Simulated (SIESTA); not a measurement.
Wanted: the native input for a SIESTA 5.4.2 run.

| Quantity | Value |
| --- | --- |
| Task | single point |
| Functional | PBE |
| Potentials or basis | PseudoDojo 0.4 standard (PBE files) |
| Basis | DZP (energy shift 0.003 Ry; two zetas on semicore shells) |
| Grid cutoff | 800 Ry |
| Energy shift | 0.003 Ry |
| k mesh | 6 × 6 × 8 |
| Occupations | fermi-dirac, width 0.05 eV |
| Spin | no spin polarisation |

Crystal: ZrO2.

```xyz
6
Lattice="4.8677 0.0000 0.0000 0.0000 4.8677 0.0000 0.0000 0.0000 3.2588" Properties=species:S:1:pos:R:3 pbc="T T T"
Zr    2.4339    2.4339    1.6294
Zr    0.0000    0.0000    0.0000
O     1.4876    3.3801    0.0000
O     3.9214    3.9214    1.6294
O     0.9463    0.9463    1.6294
O     3.3801    1.4876    0.0000
```

Measurements of this composition are mostly on another form, of space group No. 14.

The input as run:

ZrO2.fdf

```
SystemName                      ZrO2
SystemLabel                     ZrO2
NumberOfSpecies                 2
NumberOfAtoms                   6
%block ChemicalSpeciesLabel
  1  40 Zr
  2   8 O
%endblock ChemicalSpeciesLabel

LatticeConstant                 1.0 Ang
%block LatticeVectors
     4.8677074977     0.0000000000     0.0000000000
     0.0000000000     4.8677074977     0.0000000000
     0.0000000000     0.0000000000     3.2587998175
%endblock LatticeVectors
AtomicCoordinatesFormat         Fractional
%block AtomicCoordinatesAndAtomicSpecies
     0.5000000000     0.5000000000     0.5000000000  1  Zr
     0.0000000000     0.0000000000     0.0000000000  1  Zr
     0.3055973300     0.6944026700     0.0000000000  2  O
     0.8055973300     0.8055973300     0.5000000000  2  O
     0.1944026700     0.1944026700     0.5000000000  2  O
     0.6944026700     0.3055973300     0.0000000000  2  O
%endblock AtomicCoordinatesAndAtomicSpecies

%block kgrid.MonkhorstPack
    6   0   0  0.0
    0   6   0  0.0
    0   0   8  0.0
%endblock kgrid.MonkhorstPack
XC.Functional                   GGA
XC.Authors                      PBE
PAO.BasisSize                   DZP
PAO.EnergyShift                 0.003 Ry
Mesh.Cutoff                     800 Ry
OccupationFunction              FD
ElectronicTemperature           0.05 eV
MaxSCFIterations                120
SCF.MustConverge                false
SCF.Mixer.Method                Pulay
SCF.Mixer.Weight                0.25
SCF.Mixer.History               8
SCF.DM.Tolerance                5.0e-05
SCF.H.Tolerance                 1.0e-03 eV
WriteForces                     true
Charge.Mulliken                 end
Charge.Hirshfeld                end
Charge.Voronoi                  end
SaveRho                         true
SaveElectrostaticPotential      true
%block PAO.Basis
  Zr 5
  n=4 0 2
    3.497 0.000
  n=5 0 2
    9.041 0.000
  n=4 1 2
    4.057 0.000
  n=5 1 1
    9.041
  n=4 2 2
    7.356 0.000
%endblock PAO.Basis
```

Potentials or basis: PseudoDojo 0.4 standard (PBE files), DZP (energy shift 0.003 Ry; two zetas on semicore shells).

Run with:

```sh
$ siesta ZrO2.fdf > ZrO2.out 2>&1
```

Results of the run:

```yaml
Pressure: 8.5 GPa
Largest_force: 0.057 eV/Å
Band_gap_on_the_k_mesh: 3.38 eV, indirect (least direct gap 3.40 eV)
Hirshfeld_charges: Zr +0.63; O -0.31 e
Voronoi_charges: Zr +0.57; O -0.28 e
```

Caveat: Mulliken charges of long-ranged orbitals can have an unphysical sign; the basis of atomic orbitals isn't converged, which shifts pressures, moduli and gaps.

Run time: 3.4 min on 1 thread of AMD EPYC 7R43 64-Core Processor (Zen 3), on a shared host, peak memory 0.59 GiB.
